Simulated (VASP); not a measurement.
## Cu2S under changes of volume

One of the cells (14.554 Å³/atom); the others are scaled copies at fixed shape and fractional positions:

```xyz
3
Lattice="0.0000 2.7949 2.7949 2.7949 0.0000 2.7949 2.7949 2.7949 0.0000" Properties=species:S:1:pos:R:3 pbc="T T T"
Cu    1.3974    1.3974    1.3974
Cu    4.1923    4.1923    4.1923
S     0.0000    0.0000    0.0000
```

The cell comes from a database or a generator and needn't be the stable form of this composition.

| Item | Value |
| --- | --- |
| Program | VASP 6.6.1 |
| Functional | PBE |
| Potentials or basis | VASP PAW PBE potentials, release 64 (Cu, S) |
| Cutoff | 520 eV |
| k mesh | 8 × 8 × 8 |
| Occupations | fermi-dirac, width 0.05 eV |
| Spin | no spin polarisation |

| volume (Å³/atom) | energy over the lowest point (meV/atom) | pressure (GPa) |
| --- | --- | --- |
| 13.413 | 28.55 | 9.0 |
| 13.698 | ? | ? |
| 13.984 | 5.85 | 3.7 |
| 14.554 | 0.00 | -0.5 |
| 14.840 | 2.25 | -2.2 |
| 15.125 | 7.46 | -3.8 |

Question: What does the run at 13.698 Å³/atom give?

Answer: Energy over the lowest point 14.83 meV/atom; pressure 6.2 GPa.

Worked out: A Birch-Murnaghan fit of order 3 (a polynomial in V^(-2/3)) to the other rows has its minimum at 14.50 Å³/atom with B0 = V·E''(V) = 97 GPa and B' = 4.9. It gives 14.86 meV/atom at 13.698 Å³/atom, against the run's 14.83, and -dE/dV = 6.3 GPa, against 6.2.

Energies are extrapolated to zero smearing.

Caveats: the run has no spin polarisation.

Cost: 6 timed runs behind this (PBE equation of state; inputs of 3 atoms) needed 24 to 36 s of wall time each (median 31 s), on one MPI rank of Intel Xeon Platinum 8559C (Emerald Rapids). Launch command: `mpirun -np 1 vasp_std > vasp.out`. The hosts were shared with other jobs, which can slow a run.
